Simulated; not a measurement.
**Two self-consistent states of NiF2**

An SCF can end in more than one state. Here NiF2, a database entry, slightly rescaled, is run from each state found earlier: which lies lowest, and what else changes?

All numbers below are computed with an electronic-structure code (DFT, r2SCAN, plane waves, PAW).

## Step 1: The system as given

The structure is tetragonal, space group P4_2/mnm (No. 136). Conventional cell: a = 4.646 Å, b = 4.646 Å, c = 3.081 Å, α = 90.00°, β = 90.00°, γ = 90.00°. Ni (site symmetry mmm) is surrounded by 6 F at 1.98 to 2.02 Å. F (site symmetry m2m) is surrounded by 3 Ni at 1.98 to 2.02 Å.

The coordinates stand in the input below.

The states: A, Ni1 up, Ni2 down (collinear spin); B, Ni1 up, Ni2 up (collinear spin). Each run reads its own saved solution as saved_state.

## Step 2: Run from state A

input.yaml

```yaml
crystal:
  lattice:
    - [4.64628888, 0.0, 0.0]
    - [0.0, 4.64628888, 0.0]
    - [0.0, 0.0, 3.0807415]
  atoms:
    - { symbol: Ni, position: [0.0, 0.0, 0.0], spin: 2.0 }
    - { symbol: Ni, position: [0.5, 0.5, 0.5], spin: -2.0 }
    - { symbol: F, position: [0.302, 0.302, 0.0], spin: 0.0 }
    - { symbol: F, position: [0.198, 0.802, 0.5], spin: 0.0 }
    - { symbol: F, position: [0.698, 0.698, 0.0], spin: 0.0 }
    - { symbol: F, position: [0.802, 0.198, 0.5], spin: 0.0 }
kpoints:
  mp_grid: { grid: [5, 5, 8], shift: [0, 0, 0] }
  band_path:
    path:
      - [0.0, 0.0, 0.0]
      - [0.0, 0.5, 0.0]
      - [0.5, 0.5, 0.0]
      - [0.0, 0.0, 0.0]
      - [0.0, 0.0, 0.5]
      - [0.0, 0.5, 0.5]
      - [0.5, 0.5, 0.5]
      - [0.0, 0.0, 0.5]
      - [0.0, 0.5, 0.0]
      - [0.0, 0.5, 0.5]
      - [0.5, 0.5, 0.0]
    npoints: 6
magnetization:
  spin_polarized: true
scf:
  occupations: { method: fermi_dirac, width: 0.0484 }
  lower_state_search: "off"
  max_iter: 200
hamiltonian:
  pseudopotentials: { kind: paw }
  xc: r2scan
basis:
  ecutwfc: 500
  fft_grid_basis: typed
output:
  forces: true
  stress: true
  eigenvalues: true
  bader: true
  populations: true
  elf: true
  write_potential: true
  volumetric_format: npy
  dos:
    e_range: [-12, 8]
    de: 0.05
    projected: { site_lists: { F: [F], Ni: [Ni] } }
checkpoint:
  read: saved_state
```

What it wrote:

```text
Warning: RAYON_NUM_THREADS=1 ignored (pool sized by the plan → 1); use --threads N
Engine: dft, x86_64-unknown-linux-gnu
Pseudopotentials: kind: paw
Pseudopotential: Ni, paw, valence charge 18, recommended cutoff 500 eV (meta_gga), Ni.paw
Pseudopotential: F, paw, valence charge 7, recommended cutoff 500 eV (meta_gga), F.paw
Functional definition: r2SCAN
  parameter k0 = 0.174
  parameter k1 = 0.065
  parameter a1 = 4.9479
  exchange = r2scan_x(k0 = k0, k1 = k1, a1 = a1)
  correlation = r2scan_c
Crystal: 6 atoms, lattice volume = 66.507 Å³
Basis set: ecut = 500 eV, 1679 PW (Γ), exchange–correlation on 144×144×96 points (64 copies of the dense FFT grid, shifted against one another)
Bands: 41, of which v1, the nominal top of the filled ones, is band 32 counted from 1 (31 counted from 0)
Symmetry: 8 space group operations
Space group: Cmmm (ITA 65), of the structure as read, at distance tolerance 4.1e-5 Å
Magnetic group: BNS 136.498 (UNI 1158), of the structure as read, at distance tolerance 4.1e-5 Å
k-points: 45 of 200
Non-local potential: Ni, projectors of the file, l = 0: 3, l = 1: 2, l = 2: 3, l = 3: 1
Non-local potential: F, projectors of the file, l = 0: 2, l = 1: 2, l = 2: 1
PAW form: soft (Blöchl's): semilocal exchange-correlation on the pseudo side does not see the compensation charge
PAW frozen core: Ni, regenerated for the run's functional (the file was generated under x = pbe(κ = 0.804, μ = 0.2195149727645171), c = pbe(β = 0.06672455060314922))
PAW frozen core: F, regenerated for the run's functional (the file was generated under x = pbe(κ = 0.804, μ = 0.2195149727645171), c = pbe(β = 0.06672455060314922))
PAW one-centre angular grid: Ni, 590 points (default); XC on 160 Gauss nodes
PAW one-centre angular grid: F, 302 points (default); XC on 160 Gauss nodes
Initial density: read from a saved state, or passed on in memory by an earlier SCF of this step, an earlier step, the calling program or the single point that the run made first
Starting moments: Σ|m| = 4 μB on 2 of 6 sites; this step starts from the density that it was given
Initial wavefunctions: pseudopotential atomic-orbital guess
Functional: x = r2scan, c = r2scan; τ floored in thin density (d = 2e-4 eV/Å³)
iter 1 solved again at ethr=1.05e-4 eV; its pass at ethr=3.10e-3 eV (dr2=6.74e-2 eV) is discarded
SCF iter   1: F=-14931.449332 eV  HF=-14929.217722 eV  |F-HF|=2.23e0  |Δ(HF+E_count)|=         —  Δρ=2.99e-2 (↑2.99e-2 ↓2.99e-2)  dr2=6.79e-2  dr2_τ=2.81e-2  dr2_m=2.73e-1  M=0.000 μB ∫|m|=3.828 μB  β_m=0.30  ethr=1.05e-4  ⟨swp⟩=2.1  Hψ=20399  notcnv=0
preconditioner: auto → Resta (q_TF=auto, 2.711 Å⁻¹)  ε∞=4.6  [insulator: Δε(μ)=3.050 eV  Ē_g=16.607 eV  σ=0.048 eV  W_gap=1.00  n_scr=22 (ndim 8)  ℏωp=31.5 eV  f_vac=0.154  D(μ)=0.00/eV (n_scr^D=0)  ε∞_Penn≈4.6]
spin=Collinear: Resta preconditioning applied to the charge; magnetization (m = ρ↑ − ρ↓) channel mixes plain (no charge-response kernel on spin).
SCF iter   2: F=-14931.472971 eV  HF=-14932.246378 eV  |F-HF|=7.73e-1  |Δ(HF+E_count)|=    3.03e0  Δρ=2.13e-2 (↑2.13e-2 ↓2.12e-2)  dr2=4.21e-2  dr2_τ=3.04e1  dr2_m=1.34e-1  M=0.000 μB ∫|m|=3.825 μB  β_m=0.30  ethr=1.05e-4  ⟨swp⟩=3.2  Hψ=8573  notcnv=0  κ⁻¹=1.0e0(r=1)
SCF iter   3: F=-14931.513461 eV  HF=-14930.841290 eV  |F-HF|=6.72e-1  |Δ(HF+E_count)|=    1.41e0  Δρ=1.44e-2 (↑1.44e-2 ↓1.44e-2)  dr2=2.07e-2  dr2_τ=4.10e-2  dr2_m=6.76e-2  M=0.000 μB ∫|m|=3.829 μB  β_m=1.00  ethr=6.58e-5  ⟨swp⟩=3.4  Hψ=8430  notcnv=0  κ⁻¹=2.7e-1(r=2)
SCF iter   4: F=-14931.532574 eV  HF=-14931.532797 eV  |F-HF|=2.24e-4  |Δ(HF+E_count)|=   6.92e-1  Δρ=2.27e-3 (↑2.27e-3 ↓2.25e-3)  dr2=4.58e-3  dr2_τ=2.32e-4  dr2_m=1.35e-4  M=0.000 μB ∫|m|=3.831 μB  β_m=1.00  ethr=3.23e-5  ⟨swp⟩=3.1  Hψ=8333  notcnv=0  defer=10  κ⁻¹=4.6e-2(r=3)
SCF iter   5: F=-14931.534283 eV  HF=-14931.535804 eV  |F-HF|=1.52e-3  |Δ(HF+E_count)|=   3.01e-3  Δρ=1.29e-3 (↑1.29e-3 ↓1.27e-3)  dr2=2.41e-3  dr2_τ=3.42e-5  dr2_m=2.40e-5  M=0.000 μB ∫|m|=3.832 μB  β_m=1.00  ethr=7.15e-6  ⟨swp⟩=2.8  Hψ=7197  notcnv=0  defer=18  κ⁻¹=5.2e-4(r=4)
SCF iter   6: F=-14931.535205 eV  HF=-14931.535498 eV  |F-HF|=2.93e-4  |Δ(HF+E_count)|=   3.06e-4  Δρ=6.90e-4 (↑6.86e-4 ↓6.90e-4)  dr2=8.09e-4  dr2_τ=1.60e-5  dr2_m=4.55e-6  M=0.000 μB ∫|m|=3.832 μB  β_m=1.00  ethr=3.76e-6  ⟨swp⟩=2.0  Hψ=4918  notcnv=0  defer=18  κ⁻¹=1.3e-4(r=5)
SCF iter   7: F=-14931.535322 eV  HF=-14931.535517 eV  |F-HF|=1.95e-4  |Δ(HF+E_count)|=   1.97e-5  Δρ=4.79e-4 (↑4.79e-4 ↓4.75e-4)  dr2=3.81e-4  dr2_τ=4.67e-6  dr2_m=2.62e-7  M=0.000 μB ∫|m|=3.832 μB  β_m=0.30  ethr=1.26e-6  ⟨swp⟩=1.0  Hψ=4053  notcnv=0  defer=18
Mixer restart at iter 7: flushing history
spin-set hold released at iteration 7 (site moments contracting): the magnetisation degrees of freedom join the quasi-Newton model from the next iteration; the mixer history was flushed
SCF iter   8: F=-14931.535454 eV  HF=-14931.535472 eV  |F-HF|=1.82e-5  |Δ(HF+E_count)|=   4.50e-5  Δρ=2.67e-4 (↑2.67e-4 ↓2.67e-4)  dr2=1.29e-4  dr2_τ=2.96e-6  dr2_m=1.55e-7  M=0.000 μB ∫|m|=3.832 μB  β_m=0.30  ethr=5.95e-7  ⟨swp⟩=2.0  Hψ=4682  notcnv=0  defer=18  κ⁻¹=1.0e0(r=1)
SCF iter   9: F=-14931.535482 eV  HF=-14931.535478 eV  |F-HF|=3.93e-6  |Δ(HF+E_count)|=   5.43e-6  Δρ=1.28e-4 (↑1.28e-4 ↓1.28e-4)  dr2=2.16e-5  dr2_τ=7.68e-7  dr2_m=6.95e-8  M=0.000 μB ∫|m|=3.832 μB  β_m=0.30  ethr=2.01e-7  ⟨swp⟩=2.5  Hψ=6073  notcnv=0  defer=19  κ⁻¹=3.7e-2(r=2)
SCF iter  10: F=-14931.535482 eV  HF=-14931.535481 eV  |F-HF|=1.01e-6  |Δ(HF+E_count)|=   2.84e-6  Δρ=6.26e-5 (↑6.26e-5 ↓6.13e-5)  dr2=4.28e-6  dr2_τ=1.99e-7  dr2_m=2.49e-8  M=0.000 μB ∫|m|=3.832 μB  β_m=0.30  ethr=3.37e-8  ⟨swp⟩=2.1  Hψ=5664  notcnv=0  defer=19  κ⁻¹=6.7e-3(r=3)
SCF iter  11: F=-14931.535482 eV  HF=-14931.535482 eV  |F-HF|=3.50e-7  |Δ(HF+E_count)|=   1.26e-6  Δρ=1.76e-5 (↑1.76e-5 ↓1.66e-5)  dr2=3.54e-7  dr2_τ=1.31e-8  dr2_m=8.70e-9  M=0.000 μB ∫|m|=3.832 μB  β_m=0.30  ethr=6.69e-9  ⟨swp⟩=3.0  Hψ=5867  notcnv=0  defer=19  κ⁻¹=2.0e-3(r=4)
SCF iter  12: F=-14931.535482 eV  HF=-14931.535482 eV  |F-HF|=1.26e-7  |Δ(HF+E_count)|=   2.44e-7  Δρ=1.39e-5 (↑1.39e-5 ↓1.33e-5)  dr2=1.85e-7  dr2_τ=6.52e-9  dr2_m=5.68e-9  M=0.000 μB ∫|m|=3.832 μB  β_m=0.30  ethr=5.53e-10  ⟨swp⟩=1.3  Hψ=4150  notcnv=0  defer=19  κ⁻¹=7.8e-5(r=5)
SCF iter  13: F=-14931.535482 eV  HF=-14931.535482 eV  |F-HF|=1.38e-8  |Δ(HF+E_count)|=   1.28e-7  Δρ=2.13e-6 (↑2.05e-6 ↓2.13e-6)  dr2=4.29e-9  dr2_τ=1.60e-10  dr2_m=3.11e-10  M=0.000 μB ∫|m|=3.832 μB  ethr=1.56e-10  ⟨swp⟩=8.6  Hψ=22324  notcnv=0
SCF 1 converged in 13 iterations: F = -14931.535482 eV  dr2 = 4.29e-9
NSCF: frozen V_eff on 61 k-points
this state was not tested for a lower state beside it, because the mixer in use, unlike msr1, does not test its closes by its own steps (another_mixer; see scf.mixing.algorithm and scf.lower_state_search)
SCF converged after 13 iterations
Magnetization: 0.0000 μB (32.0000 up, 32.0000 down)
Absolute magnetization: 3.8326 μB (∫|ρ↑−ρ↓|, with the PAW one-centre terms)
Spin contamination: 1.9597 ħ² per cell (⟨S²⟩ above its minimum at these occupations)
Per-site moments (μB) at R_I (Å): [(1.703297639205039, 0.8185629845816725), (-1.7032977335468324, 0.8185629845816726), (-0.035023944655296284, 0.8185629845816725), (0.03502389677807307, 0.8185629845816726), (-0.03502394465529621, 0.8185629845816726), (0.03502389677807273, 0.8185629845816726)]
Free energy (F): -14931.535482 eV
Harris-Foulkes:  -14931.535482 eV  (|F-HF|=1.38e-8)
Internal energy: -14931.535482 eV  (E = F + TS)
E sigma→0 (E₀):  -14931.535482 eV
Fermi energy:    7.841049 eV
--- Per-component energies (eV) ---
  E_band       = -1126.085892
  E_kinetic    = 1377.375193
  E_local      = -11294.970150  (includes V_loc(G=0)·N_el)
  E_nonlocal   = 1592.483289
  E_hartree    = 4622.693304
  E_xc         = -467.008619
  E_vxc        = -684.907621  (∫ρ·V_xc dr)
  E_paw        = -4110.190999  (= ΣΔE_a)
  E_vpaw       = -1410.291810  (= ΣTr[D̂ρ^β])
  E_aug_tail   = 0.004587  (compensation charges beyond the density's cutoff)
  E_vtau       = 48.836999  (kinetic-family band-sum trace: ∫τ·v_τ [+ j·A + Jᵃ·Aᵃ] dr)
  E_ewald      = -6651.196385
  E_core_change = -0.725703  (= ΣΔE_core)
  E_smearing   = -0.000000  (= −TS)
  E_closure    = -0.000000  (closes the sum)
  Σ components = -14931.535482   (vs F -14931.535482, Δ=0.00e0)
--- Forces (eV/Å), atoms counted from 1 ---
  atom   1  Ni    -0.00000000    -0.00000000     0.00000000
  atom   2  Ni     0.00000000     0.00000000     0.00000000
  atom   3  F      0.07014674     0.07014674     0.00000000
  atom   4  F     -0.07014608     0.07014608     0.00000000
  atom   5  F     -0.07014674    -0.07014674     0.00000000
  atom   6  F      0.07014608    -0.07014608     0.00000000
  max |Σ_I F_I| component: 1.39e-17 eV/Å
--- Stress (GPa, compression-positive) ---
       -0.441423      -0.000014       0.000000
       -0.000014      -0.441423       0.000000
        0.000000       0.000000      -1.691377
  P = ⅓ Tr σ = -0.8581 GPa (-8.581 kbar)
--- Band table (eV; the first three rows and the last of 90) ---
  k-point 0 ↑: bands = ["-101.4920", "-98.2054", "-60.4622", "-60.3572", "-60.3434", "-57.2816", "-57.2601", "-57.2405", "-18.3127", "-17.5777", "-17.5094", "-17.4944", "-1.0623", "0.1162", "0.6124", "0.6984", "1.4237", "1.4278", "1.5927", "1.6655", "2.7826", "3.1911", "3.2152", "3.5592", "4.4220", "4.8757", "4.9281", "5.0185", "5.0931", "5.9916", "6.2034", "6.2806", "9.8193", "9.8672", "10.5919", "16.3584", "16.4561", "17.5989", "19.6339", "20.5288", "21.4330"]
  k-point 1 ↑: bands = ["-101.4919", "-98.2053", "-60.4635", "-60.3571", "-60.3432", "-57.2833", "-57.2599", "-57.2404", "-18.2599", "-17.5743", "-17.5137", "-17.4892", "-0.9415", "0.1523", "0.5427", "0.8138", "1.2872", "1.3626", "1.5846", "1.7853", "2.3983", "3.0440", "3.0520", "3.4913", "4.5738", "4.9221", "4.9602", "5.0019", "5.0795", "6.0097", "6.1450", "6.2417", "9.7664", "9.7961", "11.0928", "16.8043", "16.9191", "17.6921", "19.7030", "20.6208", "21.0537"]
  k-point 2 ↑: bands = ["-101.4918", "-98.2052", "-60.4667", "-60.3569", "-60.3428", "-57.2872", "-57.2593", "-57.2402", "-18.1176", "-17.5660", "-17.5380", "-17.4767", "-0.6193", "0.2140", "0.5118", "0.9095", "1.1448", "1.1455", "1.6290", "1.7948", "1.8731", "2.6563", "2.7553", "3.2516", "4.8149", "4.8966", "4.9930", "5.0127", "5.1287", "6.0060", "6.0884", "6.1389", "9.6048", "9.7206", "12.3688", "17.7765", "17.9239", "18.0521", "19.9294", "20.0903", "20.6354"]
  k-point 44 ↓: bands = ["-101.4916", "-98.2049", "-60.4712", "-60.3566", "-60.3422", "-57.2928", "-57.2586", "-57.2398", "-17.7418", "-17.6495", "-17.5887", "-17.5096", "-0.3904", "-0.3652", "0.3647", "0.4141", "0.7174", "1.1007", "1.5348", "1.5850", "2.7016", "2.7503", "2.9455", "3.0125", "4.8198", "4.8895", "4.9192", "5.1291", "5.4611", "5.8727", "5.8735", "6.0224", "9.5072", "9.7688", "16.3276", "16.4348", "17.4680", "18.1326", "18.9959", "19.2070", "19.7693"]
--- Löwdin populations: 6 sites ---
  site symbol       q [e]    m [muB]
     0     Ni     16.6210     1.7188
     1     Ni     16.6210    -1.7188
     2      F      7.6446    -0.0417
     3      F      7.6446     0.0417
     4      F      7.6446    -0.0417
     5      F      7.6446     0.0417
  spilling = 0.002805 (of n_electrons = 64.000000)
--- Bader charges: 6 sites ---
  site symbol  charge [e]  shift [e]    m [muB]
     0     Ni      1.4820     0.0065     1.7493
     1     Ni      1.4820     0.0065    -1.7493
     2      F     -0.7410     0.0032    -0.0364
     3      F     -0.7410     0.0032     0.0364
     4      F     -0.7410     0.0032    -0.0364
     5      F     -0.7410     0.0032     0.0364
  estimated error of the sums over rays = 2.1e-4 e
```

Wall time 2.4 min (1 thread of an x86-64 CPU, shared host); peak memory 0.69 GiB.

## Step 3: State A: levels and charges

Counts of states in windows (eV from the Fermi level; tetrahedra), total and projected:

| from | to | total | up | down | F p | Ni d |
| --- | --- | --- | --- | --- | --- | --- |
| -9.0 | -8.0 | 1.81 | 0.91 | 0.91 | 1.44 | 0.18 |
| -8.0 | -7.0 | 5.75 | 2.88 | 2.88 | 4.44 | 1.09 |
| -7.0 | -6.0 | 7.72 | 3.86 | 3.86 | 6.62 | 0.95 |
| -6.0 | -5.0 | 5.72 | 2.86 | 2.86 | 5.10 | 0.56 |
| -5.0 | -4.0 | 3.00 | 1.50 | 1.50 | 2.87 | 0.12 |
| -4.0 | -3.0 | 1.58 | 0.79 | 0.79 | 0.20 | 1.35 |
| -3.0 | -2.0 | 8.43 | 4.22 | 4.22 | 1.47 | 6.88 |
| -2.0 | -1.0 | 5.99 | 3.00 | 3.00 | 0.69 | 5.27 |
| -1.0 | 0.0 | 0.00 | 0.00 | 0.00 | 0.00 | 0.00 |
| 0.0 | 1.0 | 0.00 | 0.00 | 0.00 | 0.00 | 0.00 |
| 1.0 | 2.0 | 3.18 | 1.59 | 1.59 | 0.34 | 2.75 |
| 2.0 | 3.0 | 0.82 | 0.41 | 0.41 | 0.11 | 0.69 |
| 3.0 | 4.0 | 0.12 | 0.06 | 0.06 | 0.01 | 0.00 |
| 4.0 | 5.0 | 0.33 | 0.16 | 0.16 | 0.03 | 0.00 |

On the mesh the valence top lies at -1.56 eV and the conduction bottom at 1.53 eV on this scale.

Gathered by element (positive charge: electrons given up): Löwdin charges also hold the electrons that the projection spills.

| element | atoms | Bader charge (e) | Bader volume (Å³) | Löwdin charge (e) | Bader moment, size (μB) |
| --- | --- | --- | --- | --- | --- |
| Ni | 2 | +1.48 | 8.8 | +1.38 | 1.75 |
| F | 4 | -0.74 | 12.2 | -0.64 | 0.04 |

The Löwdin projection spills 0.3 % of the electrons and depends on the orbitals chosen; where it disagrees with Bader's partition, neither is an observable.

The main site moments: Ni1 up, Ni2 down.

(Part 1 of 2 ends here.)
